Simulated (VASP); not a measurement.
Wanted: the native input for a VASP 6.6.1 run.

```yaml
Task: single point
Functional: PBE
Potentials_or_basis: VASP PAW PBE potentials, release 64 (Zr_sv, B)
Cutoff: 520 eV
k_mesh: 14 × 14 × 14
Occupations: gaussian, width 0.1 eV
Spin: no spin polarisation
Dipole_correction: no
Further_INCAR_settings: ALGO = Fast; EDIFF = 1e-07; NBANDS = 14
```

The structure of ZrB lies in POSCAR:

```
ZrB
1.0
    0.0223432500      2.2858702500      2.4253702500
    2.2858702500      0.0223432500      2.4253702500
    2.2343250000      2.2343250000      0.0738885000
Zr B
1 1
Direct
    0.0015583901      0.0015583901     -0.0196727301
    0.4984416099      0.4984416099      0.5196727301
```

The cell isn't the ideal one: strained and moved within a subgroup.

The input as run:

INCAR

```
SYSTEM = ZrB
ALGO = Fast
EDIFF = 1E-7
ENCUT = 520
GGA = PE
ISIF = 2
ISMEAR = 0
LASPH = .TRUE.
LCHARG = .FALSE.
LREAL = .FALSE.
LWAVE = .FALSE.
NBANDS = 14
NELM = 100
PREC = Accurate
SIGMA = 0.1
```

KPOINTS

```
k-points
0
G
  14 14 14
  0 0 0
```

Potentials or basis: VASP PAW PBE potentials, release 64 (Zr_sv, B).

Command:

```bash
$ cat potpaw_PBE.64/Zr_sv/POTCAR potpaw_PBE.64/B/POTCAR > POTCAR
$ mpirun -np 1 vasp_std > vasp.out
```

It gave:

| Item | Value |
| --- | --- |
| Pressure | 48.8 GPa |
| Largest force | 1.522 eV/Å |
| Band gap on the k mesh | none (metal or under the smearing width) |

Caveat: so large a pressure means that the cell lies far from this level's equilibrium, or that cutoff or potentials fall short; forces of over 1 eV/Å show positions far from the minimum, so gaps and moduli don't describe the material at rest.

It took 5.6 min on 1 thread of AMD EPYC 9R45 (Zen 5), with other jobs on the host, peak memory 0.33 GiB.
